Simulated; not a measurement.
## Na3La2B3O9 — ¹¹B nuclear quadrupole resonance

Cell: a Materials Project structure (computed, not necessarily an observed phase).

```cif
data_Na3La2B3O9
_symmetry_space_group_name_H-M 'Amm2'
_symmetry_Int_Tables_number 38
_cell_length_a 5.1831
_cell_length_b 11.3865
_cell_length_c 7.3549
_cell_angle_alpha 90.000
_cell_angle_beta 90.000
_cell_angle_gamma 90.000
loop_
_atom_site_label
_atom_site_type_symbol
_atom_site_symmetry_multiplicity
_atom_site_Wyckoff_symbol
_atom_site_fract_x
_atom_site_fract_y
_atom_site_fract_z
Na1 Na 2 a 0.0000 0.0000 0.4576
Na2 Na 2 b 0.5000 0.0000 0.1291
Na3 Na 2 b 0.5000 0.0000 0.7115
La La 4 d 0.0000 0.7132 0.3301
B6 B 4 e 0.5000 0.7851 0.5067
B7 B 2 a 0.0000 0.0000 0.0580
O9 O 2 a 0.0000 0.0000 0.8677
O10 O 4 d 0.0000 0.1051 0.1503
O11 O 4 e 0.5000 0.3250 0.4247
O12 O 8 f 0.2664 0.8411 0.5418
```

One atom of each set is listed; the run and its k-mesh use a cell of 17 atoms with edges of 5.18, 6.78, 6.78 Å.

Method: Kohn–Sham DFT, r2SCAN, plane waves and PAW, scalar-relativistic, 500 eV cutoff, Γ-centred 5×4×4 k-points, Fermi–Dirac smearing 0.02 eV.

¹¹B: I = 3/2, Q = 40.59 mb (year-2017 value). Static lattice, zero field.

Problem. Predict the zero-field ¹¹B lines of each site.

Solution. For I = 3/2 there is one line, ν = (|C_Q|/2)(1 + η²/3)^½.

| site | atoms | V_zz (10²¹ V/m²) | C_Q (MHz) | η | line frequencies (MHz) |
| --- | --- | --- | --- | --- | --- |
| B6 | 2 | 2.65 | 2.60 | 0.03 | 1.30 |
| B7 | 1 | 2.54 | 2.49 | 0.08 | 1.25 |

Problem. And for B-10 (I = 3, Q = 84.59 mb) on B6?

Solution. C_Q scales with Q to 5.42 MHz, with lines at 0.00052, 0.0369, 0.253, 0.290, 0.794, 0.795, 0.831, 0.832, 1.35, 1.35, 1.35, 1.35 MHz.

At B6 and B7 V_zz stands upright on the plane through its three neighbours (within 1°) in each case.

The largest force is 0.5 eV/Å, so the atoms aren't at the calculated equilibrium and relaxing them would move these values.

Time and hardware: the run behind this (17 atoms in its input) took 96 s on one thread of Arm Neoverse V2. Launch command: `dft run input.yaml --threads 1 --pin off --max-ram 2560MiB --backend cpu --events-out ev --progress --plain --runs-dir out`. The host was shared with other jobs. The program was a development build.
